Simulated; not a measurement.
Debugging a comparison of functionals at one structure of CuGePSe, space group R3m (Python API).

Script `cugepse_xc.py`:
```python
# -*- coding: utf-8 -*-
"""Functional comparison for CuGePSe (totals differ with the potentials too)."""

import warnings

import dft as az
from tabulate import tabulate


def main():
    warnings.simplefilter("ignore", az.DeckWarning)

    cugepse = (
        az.Lattice.from_parameters(6.755998, 6.755998, 6.755998, alpha=33.61966, beta=33.61966, gamma=33.61966)
        .atom("Cu", (0.99816, 0.99816, 0.99816))
        .atom("Ge", (0.498007, 0.498007, 0.498007))
        .atom("P", (0.881171, 0.881171, 0.881171))
        .atom("Se", (0.372661, 0.372661, 0.372661))
    )

    base = (
        cugepse.calculation()
        .kpoints(6, 6, 6)
        .occupations("fixed")
        .stress()
    )

    rows = []
    for value in ["lda", "blyp", "pbesol"]:
        r = base.functional(value).run().report
        rows.append((value, r["free_energy_ev"] / len(r["lattice"]["sites"]), r["n_iterations"], sum(r["stress_gpa"][i][i] for i in range(3)) / 3, r["n_kpoints"]))

    print(tabulate(rows, headers=["functional", "F/atom (eV)", "iterations", "P (GPa)", "k-points"], floatfmt=".4f", tablefmt="github"))


if __name__ == "__main__":
    main()
```

```console
$ python cugepse_xc.py
RunWarning: iter 1: σ=0 fill of 27 bands saw a band overlap (occupied 8.6241 eV > unoccupied 8.0844 eV) — on an unconverged iterate often a transient of an unconverged empty band; one that stands at [...]
RunWarning: a fill by count may have filled part of one level: at k-index 26 the highest filled band, 8.336219 eV, and the lowest empty band, 8.336219 eV, stand 7.105e-15 eV apart, within the solve's [...]
RunWarning: the bands overlap at the fill by count (27 filled at each k-point of a channel): the highest filled level, 8.640492 eV at k-index 0, stands 0.6192 eV over the lowest empty one, 8.021280 [...]
| functional   |   F/atom (eV) |   iterations |   P (GPa) |   k-points |
|--------------|---------------|--------------|-----------|------------|
| lda          |    -4220.2862 |            9 |   -5.2748 |         32 |
| blyp         |    -4294.9899 |            9 |    4.4560 |         32 |
| pbesol       |    -4251.7664 |            9 |   -3.2091 |         32 |
```
(Warnings from the package without file and line, shortened, repeats left out.)

The script ran to its end, but the result can't be trusted. Why?

The fault: fixed occupations, though the bands overlap at this level of theory. Mended:

```diff
--- before
+++ after
@@ -23,3 +23,3 @@
         .kpoints(6, 6, 6)
-        .occupations("fixed")
+        .occupations("fermi_dirac", width=0.05)
         .stress()
```

With that change:

`python cugepse_xc.py` gives:
```text
| functional   |   F/atom (eV) |   iterations |   P (GPa) |   k-points |
|--------------|---------------|--------------|-----------|------------|
| lda          |    -4220.2920 |            8 |   -5.1812 |         32 |
| blyp         |    -4294.9945 |            8 |    4.5343 |         32 |
| pbesol       |    -4251.7718 |            8 |   -3.1303 |         32 |
```

Caveats:
- BLYP can be off by several per cent in the lattices of metals, and by several GPa in the pressure at a fixed cell.
- For a metal this k-point mesh is coarse: on a finer one energies can move by several to tens of meV an atom and pressures by half a GPa or more, differences at one mesh by less.
- Pressure is positive in compression.
- This cell is a computed structure, which may not be the phase found in nature.
- Total energies of different functionals can't be compared; pressures, moments and gaps at this one structure can.
- It ran for 27 s on 1 thread of Arm Neoverse V1 (shared host), peak memory 0.45 GiB.
